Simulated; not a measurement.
SnAs: the change of energy less free atoms and pressure with volume per atom

Results calculated with an electronic-structure code, not measured. Periodic Kohn-Sham DFT of a crystal at fixed atoms; pressure and stress are positive in compression; the energy is the free energy less that of spherical unpolarised free atoms; site moments are those in the method's own spheres, positive along +z.

Cell of the first row (space group Fm-3m, No. 225):
```
SnAs
1.0
      0.0000     2.8186     2.8186
      2.8186     0.0000     2.8186
      2.8186     2.8186     0.0000
Sn As
1 1
Direct
  0.50000 0.50000 0.50000
  0.00000 0.00000 0.00000
```

Settings of every row: method all-electron LAPW; functional PBE; relativity scalar; k mesh 11x11x11; filling fermi-dirac; smearing width 0.03 eV; basis error target 1 meV/atom; nucleus gaussian.

Atom start moment: 0 on all atoms.

Limits: the cell comes from a prototype or a list of computed structures and needn't be the stable phase.

```
row  volume per atom (Å³)  energy less free atoms (eV/atom)  pressure (GPa)
  1                22.393                           -4.2675           6.831
  2                23.334                           -4.2967           3.271
  3                 23.81                           -4.3041           1.752
  4                24.286                                 ?               ?
  5                25.239                           -4.3025          -1.905
```

Question: what energy less free atoms and pressure should row 4 give?

Worked fit of energy less free atoms. Take u = (V_r/V)^(2/3) − 1 with V_r = 23.572 Å³ an atom, which is twice the finite (Eulerian) strain; such expansions in the strain, on which the Birch-Murnaghan equation of state is built, carry the rest volume and the bulk modulus. The shown rows have u = 0.0348, 0.00679, -0.00668, -0.04453. Least squares give energy less free atoms = −4.30096 + 0.5547 × u + 11.681 × u² eV/atom; a straight line predicts inner rows, each left out in turn, worse (root mean square 0.012 against 9.2e-05 eV/atom). All shown rows lie on it to the printed digit. Its lowest point lies at u = -0.0237, or V = 24.44 Å³ an atom, and the curvature there gives the bulk modulus at fixed shape and fractions, B = (4/9)(1 + u)² E″(u)/V = 64.9 GPa. The withheld row has u = -0.0197, so the fit gives −4.30096 + 0.5547 × (-0.0197) + 11.681 × (-0.0197)² = -4.3074 eV/atom.

The calculation gave -4.3073 eV/atom. The fit lies 0.0001 eV/atom (0.25 % of the column's range) below it, one unit of the last digit.

Worked fit of pressure. Take u = (V_r/V)^(2/3) − 1 with V_r = 23.572 Å³ an atom, which is twice the finite (Eulerian) strain; such expansions in the strain, on which the Birch-Murnaghan equation of state is built, carry the rest volume and the bulk modulus. The shown rows have u = 0.0348, 0.00679, -0.00668, -0.04453. Least squares give pressure = 2.4906 + 113.295 × u + 327.77 × u² GPa; a straight line predicts inner rows, each left out in turn, worse (root mean square 0.33 against 0.0079 GPa). The rows lie off it by 0.001, -0.004, 0.004, -0.001. The pressure vanishes at u = -0.0236, or V = 24.43 Å³ an atom, and there the bulk modulus at fixed shape and fractions is B = −V dP/dV = (2/3)(1 + u) dP/du = 63.7 GPa. The withheld row has u = -0.0197, so the fit gives 2.4906 + 113.295 × (-0.0197) + 327.77 × (-0.0197)² = 0.386 GPa.

The calculation gave 0.394 GPa. The fit lies 0.008 GPa (2 % of the value, 0.092 % of the column's range) below it; its largest miss of a shown row is 0.004 GPa.

Cost: 5 timed runs behind this (inputs of 2 atoms) took 21 to 38 s of wall time each (median 29 s), on one thread (processor not recorded). The program was a development build.
